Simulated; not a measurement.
TiSeS: convergence with ecutfock ratio

Input of the first run (ecutfock ratio 1); the others differ in this setting and in those tied to it:

The input input.yaml:

```yaml
crystal:
  lattice:
    - [3.4882679803, 0.0, 0.0]
    - [-1.7441339901, 3.0209286861, 0.0]
    - [0.0, 0.0, 6.18189375]
  atoms:
    - { symbol: Se, position: [0.6666666667, 0.3333333333, 0.24321068] }
    - { symbol: Ti, position: [0.3333333333, 0.6666666667, 0.9859768] }
    - { symbol: S, position: [0.0, 0.0, 0.77081351] }
hamiltonian:
  xc: pbe0
  pseudopotentials: { kind: paw }
kpoints:
  mp_grid: { grid: [5, 5, 3] }
scf:
  occupations: { method: gaussian, width: 0.05 }
  exx: { ecutfock_ratio: 1 }
output:
  forces: true
  stress: true
  eigenvalues: true
```

Potentials or basis: built-in PAW.

Command:

```sh
$ dft run input.yaml --threads 2 --pin off --max-ram 5632MiB --backend cpu --events-out ev --progress --plain --runs-dir out
```

The cell comes from a database or a generator and needn't be the stable form of this composition.

Hardware: 2 threads of Arm Neoverse V2 (shared host).

Task: The values tried are 1, 2, 3, 4, loosest first. From which on does the energy stay within 1 meV/atom of the tightest run that finished?

Result: From 2 on.

```
ecutfock ratio  energy less the tightest run, at zero smearing (meV/atom)  SCF cycles  CPU time (s)  peak memory (GiB)
             1                                                       4.59          50            57               0.96
             2                                                      -0.01          48            63                1.1
             3                                                       0.00          49            69                1.2
             4                                                       0.00          49            68                1.2
```

The tightest run that finished is the yardstick and may itself not be fully converged.

Caveat, for the tightest run too: odd divisions of the mesh miss points on the zone boundary, where band edges often lie, so the gap on the mesh can be too wide.
